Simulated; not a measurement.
**Equilibrium volume of AlAs by functional**

Space group F-43m (No. 216). a = 5.661 Å, b = 5.661 Å, c = 5.661 Å, α = 90.00°, β = 90.00°, γ = 90.00°
```
atom  site  symmetry       x       y       z
  Al    4a      -43m  0.0000  0.0000  0.0000
  As    4c      -43m  0.2500  0.2500  0.2500
```

The runs use the primitive cell with vectors (0.000, 2.830, 2.830), (2.830, 0.000, 2.830), (2.830, 2.830, 0.000) Å, to which the k mesh refers.

The cell is COD entry 1540257, as deposited and not checked against the literature; nothing was relaxed.

All-electron LAPW, scalar-relativistic.

The runs use a Γ-centred 10×10×10 k mesh, Fermi–Dirac smearing of 0.05 eV, basis error target 0.5 meV/atom, no spin polarisation.

With PBE, a Birch–Murnaghan fit over five volumes gives V0 = 23.49 Å³/atom, B0 = 67.1 GPa and B0′ = 4.24. At the listed cell (22.67 Å³/atom) the functionals give these pressures:

```csv
functional,P (GPa)
PBE,2.57
LDA,-1.23
PBEsol,0.52
r²SCAN,0.73
```

Task: Taking the stiffness at this cell, B = B0 + B0′P = 78.0 GPa, to hold for all functionals, estimate each one's zero-pressure volume for this shape.

Result: Murnaghan's form from the cell, V0 = V (1 − B0′P/B)^(−1/B0′), gives LDA 22.33, PBEsol 22.83, r²SCAN 22.89 Å³/atom, against 23.49 for PBE; in length, LDA -1.7 %, PBEsol -1.0 %, r²SCAN -0.9 % from PBE. Each functional's own stiffness differs, by 20 to 30 % at times, and the shifts of volume are uncertain by as much.

Task: A second LDA run at V/V(cell) = 0.96 gives 1.89 GPa. Use both LDA points to improve its estimate.

Result: The mean modulus over that step is −ΔP/Δln V = 77 GPa. A Murnaghan curve with the same B0′ through both points has B0 = 75 GPa and V0 = 22.29 Å³/atom, which replaces the first estimate of 22.33.

Task: A second r²SCAN run at V/V(cell) = 0.96 gives 4.22 GPa. Use both r²SCAN points to improve its estimate.

Result: The mean modulus over that step is −ΔP/Δln V = 86 GPa. A Murnaghan curve with the same B0′ through both points has B0 = 75 GPa and V0 = 22.89 Å³/atom, which confirms the first estimate of 22.89.

Cost: 15 timed runs behind this (inputs of 2 atoms) took 9.4 to 28 s of wall time each (median 11 s), on one thread of Intel Xeon 6975P-C (Granite Rapids), where recorded. Some hosts were shared with other jobs. The program was a development build.
